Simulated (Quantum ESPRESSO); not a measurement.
Crystal: MoW.

```
W Mo
1.0
     1.57928   -2.23430    0.00000
     1.57928    2.23430    0.00000
     0.00000    0.00000    4.48659
W Mo
1 1
Direct
  0.50000 0.50000 0.50000
  0.00000 0.00000 0.00000
```

The cell comes from a database or a generator and needn't be the stable form of this composition.

Base run:

| Item | Value |
| --- | --- |
| Program | Quantum ESPRESSO 7.5 |
| Functional | PBEsol |
| Potentials or basis | PseudoDojo 0.4 FR PBEsol standard |
| Cutoff | 1088 eV |
| Density cutoff | 4354 eV |
| k mesh | 10 × 10 × 6 |
| Occupations | fermi-dirac, width 0.05 eV |
| Spin | spin-orbit coupling, no magnetisation |

Its results: band gap on the k mesh none (metal or under the smearing width); pressure -4.8 GPa.

Problem. The run is repeated on the same cell with these changes: potentials or basis from PseudoDojo 0.4 FR PBEsol standard to PseudoDojo 0.4.1 SR PBEsol standard; spin from spin-orbit coupling, no magnetisation to no spin polarisation. What comes out?

Solution. Band gap on the k mesh none (metal or under the smearing width); pressure -5.4 GPa.

Caveats: some levels on the path didn't converge (some runs); spin-orbit coupling is left out, which moves the levels of the heavy elements (some runs).

Wall time of the runs with 2 atoms in the input: PBEsol band structure, 2.6 min; PBEsol band structure with spin-orbit coupling, 13 min. They ran on 2 MPI ranks of Intel Xeon at 2.5 GHz (Skylake/Cascade Lake). The times give a sense of scale, and aren't a controlled comparison. The hosts were shared, so the times are rough.
